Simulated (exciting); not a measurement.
# CeTe (Fm-3m) in exciting: reference runs

Reference runs on CeTe: the cell as given.

Program: exciting sodium. These are calculated values, not measurements. Logs are shortened: lines on timing, memory, paths and dates and some standing lists are left out, and cuts for length are marked.

## (1) The structure

The structure is cubic, space group Fm-3m (No. 225). Conventional cell: a = 6.346 Å, b = 6.346 Å, c = 6.346 Å, α = 90.00°, β = 90.00°, γ = 90.00°. Ce (site symmetry m-3m) has 6 Te at 3.17 Å as nearest neighbours. Te (site symmetry m-3m) has 6 Ce at 3.17 Å as nearest neighbours.

## (2) Single point, PBEsol, collinear spin, ferromagnetic start

input.xml

```xml
<input>
  <title>CeTe</title>
  <structure speciespath="./" tshift="false">
    <crystal scale="1">
      <basevect>0.000000000000 5.996100993438 5.996100993438</basevect>
      <basevect>5.996100993438 0.000000000000 5.996100993438</basevect>
      <basevect>5.996100993438 5.996100993438 0.000000000000</basevect>
    </crystal>
    <species speciesfile="Ce.xml" rmt="2.3">
      <atom coord="0.000000000000 0.000000000000 0.000000000000" bfcmt="0 0 -8"/>
    </species>
    <species speciesfile="Te.xml" rmt="2.3">
      <atom coord="0.500000000000 0.500000000000 0.500000000000" bfcmt="0 0 0"/>
    </species>
  </structure>
  <groundstate do="fromscratch" ngridk="7 7 7" rgkmax="9.5" gmaxvr="14" lmaxapw="10" lmaxmat="10" lmaxvr="8" xctype="GGA_PBE_SOL" stype="Fermi Dirac" swidth="0.00183747" nempty="26" ValenceRelativity="iora*" epsengy="1e-05" epspot="1e-05" maxscl="90" tforce="true" outputlevel="normal">
    <spin reducebf="0.5"/>
  </groundstate>
</input>
```

Potentials or basis: all-electron LAPW+lo, shipped species files, valence relativity iora*.

The run is started by

```bash
$ OMP_NUM_THREADS=1 exciting_smp
```

INFO.OUT:

```text
================================================================================
EXCITING SODIUM started
[... 10 lines left out ...]

 Lattice vectors (cartesian) :
      0.0000000000      5.9961009934      5.9961009934
      5.9961009934      0.0000000000      5.9961009934
      5.9961009934      5.9961009934      0.0000000000

 Reciprocal lattice vectors (cartesian) :
     -0.5239392494      0.5239392494      0.5239392494
      0.5239392494     -0.5239392494      0.5239392494
      0.5239392494      0.5239392494     -0.5239392494

 Unit cell volume                           :     431.1583617451
 Brillouin zone volume                      :       0.5753111512

 Species :    1 (Ce)
     parameters loaded from                 :    Ce.xml
     name                                   :    cerium
     nuclear charge                         :     -58.00000000
     electronic charge                      :      58.00000000
     atomic mass                            :  255415.84300000
     muffin-tin radius                      :       2.30000000
     # of radial points in muffin-tin       :     450

     atomic positions (lattice) :
       1 :   0.00000000  0.00000000  0.00000000

     magnetic fields (cartesian) :
       1 :   0.00000000  0.00000000 -8.00000000

 Species :    2 (Te)
     parameters loaded from                 :    Te.xml
     name                                   :    tellurium
     nuclear charge                         :     -52.00000000
     electronic charge                      :      52.00000000
     atomic mass                            :  232600.57070000
     muffin-tin radius                      :       2.30000000
     # of radial points in muffin-tin       :     400

     atomic positions (lattice) :
       1 :   0.50000000  0.50000000  0.50000000

     magnetic fields (cartesian) :
       1 :   0.00000000  0.00000000  0.00000000

 Total number of atoms per unit cell        :       2

 Spin treatment                             :    spin-polarised
 Global magnetic field (cartesian) :        0.00000000   0.00000000   0.00000000
 collinear magnetisation in z-direction

 Number of Bravais lattice symmetries       :      48
 Number of crystal symmetries               :      48

 k-point grid                               :       7    7    7
 Total number of k-points                   :      20
 k-point set is reduced with crystal symmetries

 R^MT_min * |G+k|_max (rgkmax)              :       9.50000000
 Species with R^MT_min                      :       1 (Ce)
 Maximum |G+k| for APW functions            :       4.13043478
 Maximum |G| for potential and density      :      14.00000000

 G-vector grid sizes                        :      40    40    40
 Total number of G-vectors                  :   19891

 Maximum angular momentum used for
     APW functions                          :      10
     computing H and O matrix elements      :      10
     potential and density                  :       8
     inner part of muffin-tin               :       2

 Total nuclear charge                       :    -110.00000000
 Total electronic charge                    :     110.00000000
 Total core charge                          :      82.00000000
 Total valence charge                       :      28.00000000

 Number of empty states                     :      26
 Total number of valence states             :      82

 Maximum Hamiltonian size                   :     565
 Maximum number of plane-waves              :     531
 Total number of local-orbitals             :      34

 Exchange-correlation type                  :      22
     PBEsol, Phys. Rev. Lett. 100, 136406 (2008)
     Generalised gradient approximation (GGA)

[... 20 lines left out ...]
+ SCF iteration number :    1                                                  +
++++++++++++++++++++++++++++++++++++++++++++++++++++++++++++++++++++++++++++++++
 Total energy                               :    -15601.91675152
 _______________________________________________________________
 Fermi energy                               :         0.37626422
 Kinetic energy                             :     16726.14892036
 Coulomb energy                             :    -31949.13679138
 Exchange energy                            :      -372.13638117
 Correlation energy                         :        -6.79249932
 No external B-field energy in total energy

 DOS at Fermi energy (states/Ha/cell)       :        24.93112613

 Electron charges :
     core                                   :        82.00000000
     core leakage                           :         0.00488996
     valence                                :        28.00000000
     interstitial                           :         7.34955352
     charge in muffin-tin spheres :
                  atom     1    Ce          :        53.30496871
                  atom     2    Te          :        49.34547778
     total charge in muffin-tins            :       102.65044648
     total charge                           :       110.00000000

 Moments :
     interstitial                           :         0.03252111
     moment in muffin-tin spheres :
                  atom     1    Ce          :         0.09999402
                  atom     2    Te          :        -0.02736356
     total moment in muffin-tins            :         0.07263046
     total moment                           :         0.10515156
[... 319 lines left out ...]
 Electron charges :
     core                                   :        82.00000000
     core leakage                           :         0.00437598
     valence                                :        28.00000000
     interstitial                           :         6.48940364
     charge in muffin-tin spheres :
                  atom     1    Ce          :        54.39874740
                  atom     2    Te          :        49.11184896
     total charge in muffin-tins            :       103.51059636
     total charge                           :       110.00000000

 Moments :
     interstitial                           :         0.22993502
     moment in muffin-tin spheres :
                  atom     1    Ce          :         0.94140145
                  atom     2    Te          :        -0.01643329
     total moment in muffin-tins            :         0.92496816
     total moment                           :         1.15490319

 RMS change in effective potential (target) :  0.104928E-03  ( 0.100000E-04)
 Absolute change in total energy   (target) :  0.787605      ( 0.100000E-04)
 Charge distance                   (target) :  0.378416E-03  ( 0.100000E-04)
 Abs. change in max-nonIBS-force   (target) :   0.00000      ( 0.500000E-04)

++++++++++++++++++++++++++++++++++++++++++++++++++++++++++++++++++++++++++++++++
[... 10 further cycles ...]
+ SCF iteration number :   21                                                  +
++++++++++++++++++++++++++++++++++++++++++++++++++++++++++++++++++++++++++++++++
 Total energy                               :    -15656.15482238
 _______________________________________________________________
 Fermi energy                               :         0.33320927
 Kinetic energy                             :     16690.90536866
 Coulomb energy                             :    -31966.80254511
 Exchange energy                            :      -373.44901048
 Correlation energy                         :        -6.80863545
 No external B-field energy in total energy

 DOS at Fermi energy (states/Ha/cell)       :       260.20454563

 Electron charges :
     core                                   :        82.00000000
     core leakage                           :         0.00437624
     valence                                :        28.00000000
     interstitial                           :         6.48944846
     charge in muffin-tin spheres :
                  atom     1    Ce          :        54.39848067
                  atom     2    Te          :        49.11207086
     total charge in muffin-tins            :       103.51055154
     total charge                           :       110.00000000

 Moments :
     interstitial                           :         0.23524964
     moment in muffin-tin spheres :
                  atom     1    Ce          :         0.94328750
                  atom     2    Te          :        -0.01705312
     total moment in muffin-tins            :         0.92623439
     total moment                           :         1.16148403
[... 324 lines left out ...]
 Electron charges :
     core                                   :        82.00000000
     core leakage                           :         0.00437624
     valence                                :        28.00000000
     interstitial                           :         6.48944860
     charge in muffin-tin spheres :
                  atom     1    Ce          :        54.39848053
                  atom     2    Te          :        49.11207087
     total charge in muffin-tins            :       103.51055140
     total charge                           :       110.00000000

 Moments :
     interstitial                           :         0.23524892
     moment in muffin-tin spheres :
                  atom     1    Ce          :         0.94328619
                  atom     2    Te          :        -0.01705302
     total moment in muffin-tins            :         0.92623317
     total moment                           :         1.16148209

 RMS change in effective potential (target) :  0.603299E-07  ( 0.100000E-04)
 Absolute change in total energy   (target) :  0.566752E-05  ( 0.100000E-04)
 Charge distance                   (target) :  0.292412E-08  ( 0.100000E-04)
 Abs. change in max-nonIBS-force   (target) :   0.00000      ( 0.500000E-04)

++++++++++++++++++++++++++++++++++++++++++++++++++++++++++++++++++++++++++++++++
| Convergency criteria checked for the last 2 iterations                       +
| Convergence targets achieved. Performing final SCF iteration                 +
++++++++++++++++++++++++++++++++++++++++++++++++++++++++++++++++++++++++++++++++
 Total energy                               :    -15656.15487417
 _______________________________________________________________
 Fermi energy                               :         0.33320924
 Kinetic energy                             :     16690.90533669
 Coulomb energy                             :    -31966.80256356
 Exchange energy                            :      -373.44901183
 Correlation energy                         :        -6.80863547
 No external B-field energy in total energy

 DOS at Fermi energy (states/Ha/cell)       :       260.20481989

 Electron charges :
     core                                   :        82.00000000
     core leakage                           :         0.00437624
     valence                                :        28.00000000
     interstitial                           :         6.48944766
     charge in muffin-tin spheres :
                  atom     1    Ce          :        54.39848165
                  atom     2    Te          :        49.11207069
     total charge in muffin-tins            :       103.51055234
     total charge                           :       110.00000000

 Moments :
     interstitial                           :         0.23524899
     moment in muffin-tin spheres :
                  atom     1    Ce          :         0.94328736
                  atom     2    Te          :        -0.01705301
     total moment in muffin-tins            :         0.92623435
     total moment                           :         1.16148334

++++++++++++++++++++++++++++++++++++++++++++++++++++++++++++++++++++++++++++++++
+ Self-consistent loop stopped                                                 +
++++++++++++++++++++++++++++++++++++++++++++++++++++++++++++++++++++++++++++++++
 STATE.OUT is written

--------------------------------------------------------------------------------
- Writing atomic positions and forces                                          -
--------------------------------------------------------------------------------

 Atomic positions (lattice) :
 atom     1  Ce  :     0.00000000    0.00000000    0.00000000
 atom     2  Te  :     0.50000000    0.50000000    0.50000000

 Total atomic forces including IBS (cartesian) :
 atom     1  Ce  :     0.00000000    0.00000000    0.00000000
 atom     2  Te  :     0.00000000   -0.00000000   -0.00000000

 Atomic force components including IBS (cartesian) :
 atom     1  Ce  :     0.00000000   -0.00000000   -0.00000000   HF force
                 :     0.00000000   -0.00000000    0.00000000   core correction
                 :     0.00000000   -0.00000000   -0.00000000   IBS correction
 atom     2  Te  :     0.00000000    0.00000000    0.00000000   HF force
                 :     0.00000000    0.00000000   -0.00000000   core correction
                 :    -0.00000000    0.00000000    0.00000000   IBS correction

********************************************************************************
[... 7 lines left out ...]
| EXCITING SODIUM stopped                                                      =
================================================================================
```

It took 5.7 min on 1 thread of Arm Neoverse V2, shared host; peak memory 0.19 GiB.

What came out:

| Item | Value |
| --- | --- |
| Free energy | -426025.7568 eV |
| Band gap on the k mesh | none (metal or under the smearing width) |
| Net moment | 1.16 μB per cell |
| Site moments | Ce +0.94; Te -0.02 μB |
| All electrons inside the program's atomic spheres | Ce 54.40; Te 49.11 (radii Ce 2.3, Te 2.3 bohr) |

Levels at points of the mesh, in eV from the Fermi level:
Spin up:
| k point | band 12 | band 13 | band 14 | band 15 | band 16 | band 17 |
| --- | --- | --- | --- | --- | --- | --- |
| (0.00, 0.00, 0.00) | -2.26 | -2.26 | 0.00 | 0.00 | 0.00 | 0.03 |
Spin down:
| k point | band 11 | band 12 | band 13 | band 14 | band 15 | band 16 |
| --- | --- | --- | --- | --- | --- | --- |
| (0.00, 0.00, 0.00) | -2.17 | -2.17 | -2.17 | 0.24 | 0.24 | 0.24 |

Caveat: the magnetic or orbital state may not be the lowest; the log's total energy holds no entropy term; the free energy is that total less TS from the occupations; spin-orbit coupling is left out, which moves the levels of the heavy elements; without U or exact exchange the f levels are misplaced, which can close gaps and shift moments and volumes. The state reached can hang on the start; a lower one may exist.
